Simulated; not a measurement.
# SiO2 (P3_221): further runs, part 2 of 2

The steps go on from the part before.

## Step 4: Relaxation of cell and atoms, PBEsol+D3(BJ)-ATM

File input.yaml:

```yaml
crystal:
  lattice:
    - [4.9165578074, 0.0, 0.0]
    - [-2.4582789037, 4.2578639604, 0.0]
    - [0.0, 0.0, 5.4316252501]
  atoms:
    - { symbol: Si, position: [0.46879823, 0.0, 0.6666666667] }
    - { symbol: Si, position: [0.53120177, 0.53120177, 0.0] }
    - { symbol: Si, position: [0.0, 0.46879823, 0.3333333333] }
    - { symbol: O, position: [0.73143979, 0.14453836, 0.4521804] }
    - { symbol: O, position: [0.85546164, 0.58690143, 0.1188470667] }
    - { symbol: O, position: [0.41309857, 0.26856021, 0.7855137333] }
    - { symbol: O, position: [0.26856021, 0.41309857, 0.2144862667] }
    - { symbol: O, position: [0.58690143, 0.85546164, 0.8811529333] }
    - { symbol: O, position: [0.14453836, 0.73143979, 0.5478196] }
hamiltonian:
  xc: pbesol
  pseudopotentials: { kind: paw }
  dispersion: d3bjatm
kpoints:
  mp_grid: { grid: [6, 6, 5] }
scf:
  occupations: { method: fermi_dirac, width: 0.05 }
output:
  forces: true
  stress: true
  eigenvalues: true
relax:
  f_tol: 0.01
  max_steps: 40
  cell: { stress_tol: 0.05 }
```

Potentials or basis: built-in PAW.

Run with:

```bash
dft run input.yaml --threads 4 --pin off --max-ram 11264MiB --backend cpu --events-out ev --progress --plain --runs-dir out
```

The log of the run:

```text
Warning: RAYON_NUM_THREADS=4 ignored (pool sized by the plan → 4); use --threads N
Engine: dft, x86_64-unknown-linux-gnu
Pseudopotentials: kind: paw
Pseudopotential: Si, paw, valence charge 4, recommended cutoff 420 eV (normal), Si.paw
Pseudopotential: O, paw, valence charge 6, recommended cutoff 420 eV (normal), O.paw
Functional definition: PBEsol
  exchange = pbesol_x
  correlation = pbesol_c
Crystal: 9 atoms, lattice volume = 113.706 Å³
Basis set: ecut = 420 eV, 2209 PW (Γ), exchange–correlation on 72×72×80 points (8 copies of the dense FFT grid, shifted against one another)
Bands: 33, of which v1, the nominal top of the filled ones, is band 24 counted from 1 (23 counted from 0)
Symmetry: 6 space group operations
Space group: P3221 (ITA 154), of the structure as read, at distance tolerance 4.8e-5 Å
k-points: 27 of 180 (time reversal used)
Non-local potential: Si, projectors of the file, l = 0: 2, l = 1: 2, l = 2: 2
Non-local potential: O, projectors of the file, l = 0: 2, l = 1: 2, l = 2: 1
PAW form: soft (Blöchl's): semilocal exchange-correlation on the pseudo side does not see the compensation charge
PAW frozen core: Si, regenerated for the run's functional, and the local potential with it (the file was generated under x = pbe(κ = 0.804, μ = 0.2195149727645171), c = pbe(β = 0.06672455060314922))
PAW frozen core: O, regenerated for the run's functional, and the local potential with it (the file was generated under x = pbe(κ = 0.804, μ = 0.2195149727645171), c = pbe(β = 0.06672455060314922))
PAW one-centre angular grid: Si, 110 points (default); XC on 64 Gauss nodes
PAW one-centre angular grid: O, 110 points (default); XC on 64 Gauss nodes
Initial density: superposition of atomic densities (neutral atoms: chi_scale 0, normalization atom), corrected by the library's trained network
Initial wavefunctions: pseudopotential atomic-orbital guess
Functional: x = pbesol(κ = 0.804, μ = 0.12345679012345678), c = pbesol(β = 0.046)
[... 103 lines left out ...]
  E_ewald      = -1933.167869
  E_disp       = -0.969862  (pairwise vdW)
  E_core_change = 0.306409  (= ΣΔE_core)
  E_smearing   = -0.000000  (= −TS)
  E_closure    = 0.000000  (closes the sum)
  Σ components = -5240.795731   (vs F -5240.795731, Δ=0.00e0)
--- Forces (eV/Å), atoms counted from 1 ---
  atom   1  Si    -0.00081548    -0.00000000    -0.00000000
  atom   2  Si     0.00040774     0.00070622     0.00000000
  atom   3  Si     0.00040774    -0.00070622    -0.00000000
  atom   4  O      0.00014773     0.00023351    -0.00063635
  atom   5  O     -0.00027609     0.00001118    -0.00063635
  atom   6  O      0.00012836    -0.00024469    -0.00063635
  atom   7  O     -0.00027609    -0.00001118     0.00063635
  atom   8  O      0.00014773    -0.00023351     0.00063635
  atom   9  O      0.00012836     0.00024469     0.00063635
  max |Σ_I F_I| component: 2.65e-17 eV/Å
--- Stress (GPa, compression-positive) ---
       -0.023973       0.000000      -0.000000
        0.000000      -0.023973      -0.000000
       -0.000000      -0.000000      -0.015311
  P = ⅓ Tr σ = -0.0211 GPa (-0.211 kbar)
--- Band table (eV; the first three rows and the last of 27) ---
  k-point 0: bands = ["-16.6943", "-15.1404", "-15.1404", "-14.4709", "-14.4709", "-14.4568", "-5.4977", "-5.4977", "-2.7801", "-2.7085", "-2.5287", "-2.5287", "-0.3505", "-0.3505", "-0.0444", "0.1866", "1.2097", "1.2097", "1.2583", "1.5636", "1.5636", "1.7486", "2.3334", "2.3334", "8.4228", "11.7226", "11.7226", "12.3800", "12.3800", "13.5622", "14.0881", "14.7793", "14.7793"]
  k-point 1: bands = ["-16.6137", "-15.5879", "-14.7634", "-14.4778", "-14.4599", "-14.4582", "-6.1467", "-4.6941", "-2.9334", "-2.7633", "-2.7389", "-2.2350", "-0.4555", "-0.1365", "-0.0033", "0.3295", "1.0254", "1.1154", "1.2013", "1.2506", "1.5238", "1.8624", "2.3828", "2.4787", "8.8297", "11.5448", "11.8034", "11.9121", "12.6955", "13.3859", "13.7941", "14.4606", "14.6365"]
  k-point 2: bands = ["-16.3809", "-16.0234", "-14.5442", "-14.4757", "-14.4678", "-14.4482", "-6.5101", "-3.9010", "-3.2871", "-2.8861", "-2.8632", "-1.9982", "-0.2877", "-0.0399", "0.0204", "0.5261", "0.7760", "0.7791", "0.9958", "1.1910", "1.3729", "2.1468", "2.4255", "2.5221", "9.8273", "10.9884", "11.5904", "11.8025", "12.5240", "13.1463", "13.9706", "14.0847", "14.2573"]
  k-point 26: bands = ["-16.0680", "-15.5594", "-15.3418", "-14.5818", "-14.5501", "-14.5167", "-5.1984", "-4.7180", "-3.8527", "-2.5462", "-2.3063", "-2.2748", "-0.6656", "-0.2108", "-0.1851", "0.6403", "0.6938", "0.7500", "1.5092", "1.5794", "1.7022", "1.9588", "2.0132", "2.1763", "11.3720", "12.0287", "12.1454", "12.4331", "12.6096", "12.7402", "13.5494", "13.5602", "14.0937"]
--- Relaxed structure (6 steps of the walk, 6 accepted, 2 SCFs on fresh bases) ---
  F+E_penalty+E_count = -5240.79573070 eV   max|allowed force component| = 8.155e-4 eV/Å   (the final SCF, on the basis selected at the relaxed cell)
  cell:  # Å, volume = 111.3371 Å³
    - [4.883597542582201, -4.5605530376444925e-34, -5.1943616773795186e-18]
    - [-2.4417987712911007, 4.229319533735444, 2.5971808386897593e-18]
    - [-5.738532353364242e-18, -2.5041133199349837e-34, 5.390506335074328]
  atoms:
    - { symbol: Si, position: [0.4646215762311219, -3.1097208578840073e-35, 0.6666666666666666] }
    - { symbol: Si, position: [0.5353784237688781, 0.535378423768878, 2.729827901190632e-19] }
    - { symbol: Si, position: [-2.736388811453793e-17, 0.4646215762311218, 0.3333333333333333] }
    - { symbol: O, position: [0.7234074708001064, 0.1330645070338726, 0.44446485690743953] }
    - { symbol: O, position: [0.8669354929661273, 0.5903429637662335, 0.11113152357410633] }
    - { symbol: O, position: [0.40965703623376626, 0.2765925291998937, 0.7777981902407731] }
    - { symbol: O, position: [0.27659252919989363, 0.4096570362337662, 0.2222018097592269] }
    - { symbol: O, position: [0.5903429637662336, 0.8669354929661272, 0.8888684764258933] }
    - { symbol: O, position: [0.13306450703387254, 0.7234074708001063, 0.5555351430925602] }
```

Wall time 27 s (4 threads of AMD EPYC 7R43 (Zen 3), shared host); peak memory 0.48 GiB.

Results:

```yaml
Free_energy: -5240.7957 eV
Relaxed_volume: 12.37 Å³/atom
Relaxed_cell: a = 4.884 Å, b = 4.884 Å, c = 5.391 Å, α = 90.00°, β = 90.00°, γ = 120.00°
Space_group_after_relaxing_to_0.05_Å: P3_221 (No. 154)
Energy_gained_by_relaxing: 1.9 meV/atom
Ionic_steps: 8
Pressure_after_relaxing: 0.0 GPa
Band_gap_on_the_k_mesh: 5.81 eV, indirect (least direct gap 6.09 eV)
```

Step by step:
| step | energy change (eV) | largest force (eV/Å) | volume (Å³) |
| --- | --- | --- | --- |
| 1 | 0.0000 | 0.1801 | 113.71 |
| 2 | -0.0030 | 0.1349 | 113.91 |
| 3 | -0.0082 | 0.0346 | 113.97 |
| 4 | -0.0133 | 0.0213 | 113.44 |
| 5 | -0.0245 | 0.0049 | 111.67 |
| 6 | -0.0170 | 0.0049 | 111.67 |
| 7 | -0.0185 | 0.0008 | 111.34 |
| 8 | -0.0172 | 0.0008 | 111.34 |

Final structure:
```
CELL_PARAMETERS angstrom
4.88360 0.00000 0.00000
-2.44180 4.22932 0.00000
0.00000 0.00000 5.39051
ATOMIC_POSITIONS crystal
Si 0.46462 0.00000 0.66667
Si 0.53538 0.53538 0.00000
Si 0.00000 0.46462 0.33333
O 0.72341 0.13306 0.44446
O 0.86694 0.59034 0.11113
O 0.40966 0.27659 0.77780
O 0.27659 0.40966 0.22220
O 0.59034 0.86694 0.88887
O 0.13306 0.72341 0.55554
```

Caveat: odd divisions of the mesh miss points on the zone boundary, where band edges often lie, so the gap on the mesh can be too wide; the plane-wave basis is chosen anew once the cell has moved, so the energies of steps on either side of that aren't comparable; the pressure holds a Pulay correction of +0.7 GPa for the finite cutoff; the PAW data sets come from PBE, with cores solved anew for the run's functional, which leaves a small shift of forces and pressure.

## Step 5: Relaxation of cell and atoms, PBEsol+D4

Changes to input.yaml since step 4:

```diff
@@ -18,3 +18,3 @@
   pseudopotentials: { kind: paw }
-  dispersion: d3bjatm
+  dispersion: d4
 kpoints:
```

Potentials or basis: built-in PAW.

Run with:

```bash
dft run input.yaml --threads 4 --pin off --max-ram 11264MiB --backend cpu --events-out ev --progress --plain --runs-dir out
```

The log of the run:

```text
Warning: RAYON_NUM_THREADS=4 ignored (pool sized by the plan → 4); use --threads N
Engine: dft, x86_64-unknown-linux-gnu
Pseudopotentials: kind: paw
Pseudopotential: Si, paw, valence charge 4, recommended cutoff 420 eV (normal), Si.paw
Pseudopotential: O, paw, valence charge 6, recommended cutoff 420 eV (normal), O.paw
Functional definition: PBEsol
  exchange = pbesol_x
  correlation = pbesol_c
Crystal: 9 atoms, lattice volume = 113.706 Å³
Basis set: ecut = 420 eV, 2209 PW (Γ), exchange–correlation on 72×72×80 points (8 copies of the dense FFT grid, shifted against one another)
Bands: 33, of which v1, the nominal top of the filled ones, is band 24 counted from 1 (23 counted from 0)
[... 137 lines left out ...]
       -0.017195       0.000000       0.000000
        0.000000      -0.017195      -0.000000
        0.000000      -0.000000      -0.012545
  P = ⅓ Tr σ = -0.0156 GPa (-0.156 kbar)
--- Band table (eV; the first three rows and the last of 27) ---
  k-point 0: bands = ["-16.7363", "-15.1886", "-15.1886", "-14.5196", "-14.5196", "-14.5110", "-5.5611", "-5.5611", "-2.8260", "-2.7651", "-2.5832", "-2.5832", "-0.3908", "-0.3908", "-0.0973", "0.1357", "1.1527", "1.1527", "1.1964", "1.5211", "1.5211", "1.7251", "2.2793", "2.2793", "8.3614", "11.6678", "11.6678", "12.2921", "12.2921", "13.4823", "14.0205", "14.7303", "14.7577"]
  k-point 1: bands = ["-16.6561", "-15.6352", "-14.8115", "-14.5269", "-14.5136", "-14.5073", "-6.2129", "-4.7547", "-2.9807", "-2.8201", "-2.7960", "-2.2869", "-0.4935", "-0.1798", "-0.0543", "0.2766", "0.9665", "1.0624", "1.1445", "1.1983", "1.4824", "1.8367", "2.3286", "2.4308", "8.7665", "11.4934", "11.7411", "11.8363", "12.6093", "13.3302", "13.7060", "14.4354", "14.5850"]
  k-point 2: bands = ["-16.4247", "-16.0691", "-14.5917", "-14.5262", "-14.5200", "-14.4977", "-6.5783", "-3.9581", "-3.3388", "-2.9432", "-2.9204", "-2.0492", "-0.3289", "-0.0822", "-0.0276", "0.4762", "0.7179", "0.7320", "0.9354", "1.1305", "1.3314", "2.1151", "2.3853", "2.4705", "9.7609", "10.9191", "11.5260", "11.7524", "12.4719", "13.0648", "13.8908", "14.0476", "14.1890"]
  k-point 26: bands = ["-16.1169", "-15.6071", "-15.3901", "-14.6292", "-14.5968", "-14.5645", "-5.2607", "-4.7790", "-3.9110", "-2.6014", "-2.3602", "-2.3304", "-0.7091", "-0.2581", "-0.2314", "0.5937", "0.6438", "0.6952", "1.4648", "1.5260", "1.6568", "1.9071", "1.9602", "2.1276", "11.3027", "11.9665", "12.0943", "12.3825", "12.5513", "12.6727", "13.4788", "13.4892", "14.0339"]
--- Relaxed structure (6 steps of the walk, 6 accepted, 2 SCFs on fresh bases) ---
  F+E_penalty+E_count = -5240.74003362 eV   max|allowed force component| = 2.897e-4 eV/Å   (the final SCF, on the basis selected at the relaxed cell)
  cell:  # Å, volume = 111.9056 Å³
    - [4.892799433930672, -3.257537884031781e-35, -4.033393081180726e-18]
    - [-2.446399716965336, 4.237288605406083, 2.016696540590363e-18]
    - [-4.455938597996852e-18, -9.994457253270634e-35, 5.397669303306657]
  atoms:
    - { symbol: Si, position: [0.46532981480211416, -2.687816325647069e-20, 0.6666666666666666] }
    - { symbol: Si, position: [0.5346701851978859, 0.5346701851978859, 5.852049026107508e-20] }
    - { symbol: Si, position: [-2.74520044421002e-17, 0.4653298148021141, 0.3333333333333333] }
    - { symbol: O, position: [0.7246728496172113, 0.13479564713462558, 0.4455203038963652] }
    - { symbol: O, position: [0.8652043528653746, 0.5898772024825857, 0.11218697056303192] }
    - { symbol: O, position: [0.41012279751741443, 0.2753271503827887, 0.7788536372296984] }
    - { symbol: O, position: [0.27532715038278877, 0.4101227975174143, 0.22114636277030136] }
    - { symbol: O, position: [0.5898772024825856, 0.8652043528653744, 0.8878130294369683] }
    - { symbol: O, position: [0.13479564713462558, 0.7246728496172112, 0.5544796961036348] }
```

Run time: 27 s. Hardware: 4 threads of AMD EPYC 7R43 (Zen 3), shared host; peak memory 0.49 GiB.

Results:

| Quantity | Value |
| --- | --- |
| Free energy | -5240.7400 eV |
| Relaxed volume | 12.43 Å³/atom |
| Relaxed cell | a = 4.893 Å, b = 4.893 Å, c = 5.398 Å, α = 90.00°, β = 90.00°, γ = 120.00° |
| Space group after relaxing (to 0.05 Å) | P3_221 (No. 154) |
| Energy gained by relaxing | 1.6 meV/atom |
| Ionic steps | 8 |
| Pressure after relaxing | 0.0 GPa |
| Band gap on the k mesh | 5.80 eV, indirect (least direct gap 6.08 eV) |

The path:
| step | energy change (eV) | largest force (eV/Å) | volume (Å³) |
| --- | --- | --- | --- |
| 1 | 0.0000 | 0.1773 | 113.71 |
| 2 | -0.0030 | 0.1277 | 114.01 |
| 3 | -0.0058 | 0.0377 | 114.30 |
| 4 | -0.0112 | 0.0210 | 113.66 |
| 5 | -0.0199 | 0.0015 | 112.15 |
| 6 | -0.0138 | 0.0015 | 112.15 |
| 7 | -0.0149 | 0.0003 | 111.91 |
| 8 | -0.0142 | 0.0004 | 111.91 |

Final structure:
```
Si O
1.0
     4.89280    0.00000    0.00000
    -2.44640    4.23729    0.00000
     0.00000    0.00000    5.39767
Si O
3 6
Direct
  0.46533 0.00000 0.66667
  0.53467 0.53467 0.00000
  0.00000 0.46533 0.33333
  0.72467 0.13480 0.44552
  0.86520 0.58988 0.11219
  0.41012 0.27533 0.77885
  0.27533 0.41012 0.22115
  0.58988 0.86520 0.88781
  0.13480 0.72467 0.55448
```

Levels at points of the mesh, in eV from the valence-band top:
```
            k point  band 22  band 23  band 24  band 25  band 26  band 27
 (0.00, 0.00, 0.00)    -0.84    -0.28    -0.28     5.80     9.11     9.11
(0.00, -0.50, 0.00)    -0.71    -0.27    -0.05     8.09     8.85     9.43
```

Caveat: odd divisions of the mesh miss points on the zone boundary, where band edges often lie, so the gap on the mesh can be too wide; the plane-wave basis is chosen anew once the cell has moved, so the energies of steps on either side of that aren't comparable; the pressure holds a Pulay correction of +0.7 GPa for the finite cutoff; the PAW data sets come from PBE, with cores solved anew for the run's functional, which leaves a small shift of forces and pressure. PBEsol gaps usually lie below the measured ones, often by a third to a half.

## Step 6: The runs side by side

| level | gap on the mesh (eV) | pressure (GPa) | relaxed volume (Å³/atom) |
| --- | --- | --- | --- |
| PBEsol | 5.72 | 0.0 | 12.82 |
| PBEsol+D3(BJ) | 5.82 | 0.0 | 12.31 |
| PBEsol+D3(BJ)-ATM | 5.81 | 0.0 | 12.37 |
| PBEsol+D4 | 5.80 | 0.0 | 12.43 |

Alike in all rows: task relaxation of cell and atoms; potentials or basis built-in PAW; no spin polarisation; cell relaxed; k mesh 6 × 6 × 5; cutoff (eV) 420; smearing fermi-dirac 0.05 eV.

Caveats: odd divisions of the mesh miss points on the zone boundary, where band edges often lie, so the gap on the mesh can be too wide; the plane-wave basis is chosen anew once the cell has moved, so the energies of steps on either side of that aren't comparable; the PAW data sets come from PBE, with cores solved anew for the run's functional, which leaves a small shift of forces and pressure.

Absolute energies hang on the potentials; compare differences alone.
